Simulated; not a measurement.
**Ba3PbO: strain energy, fitted**

Ba3PbO, Pm-3m, a = 5.415 Å. The structure is a COD entry; whether it is the stable form wasn't checked. The program: PBEsol, PAW, 420 eV, Γ-centred 8×8×8 mesh on 5 atoms, Gaussian smearing 0.10 eV; no spin polarisation. Series: shear of c along a, cell held, atoms fixed by symmetry; x is the strain in per cent (engineering shear). y is the free energy over the unstrained cell, V0 = 31.757 Å³/atom. Symmetry makes y even in x.

| x (%) | y (meV/atom) |
| --- | --- |
| 0.0 | 0.00 |
| 1.5 | 0.62 |
| 3.0 | 2.48 |
| 4.5 | 5.59 |
| 6.0 | 9.96 |
| 9.0 | ? |

Task: Fit y = c2 x² + c4 x⁴ to the other rows, turn c2 into a modulus, and predict the missing energy.

Result: Least squares on the rows shown. y = 0.27524 x² + 3.9710×10⁻⁵ x⁴. In eV per unit strain² c2 is 2.752; this is the shear stiffness (E = ½ C V0 γ²): 2 × 2.752 × 160.2 / (31.757) = 28 GPa. At x = 9.0 the fit asked for gives 22.55 meV/atom. The run gave 22.48 meV/atom, so the fit is 0.07 meV/atom too high, a small miss on the scale of the series. The form still works here, 50 % of the fitted range beyond its end.

Spin–orbit coupling is left out, which can shift energies with elements as heavy as these.

Cost: 6 runs of about 2.4 core-minutes in all, on Intel Xeon 6975P-C (Granite Rapids) (shared hosts).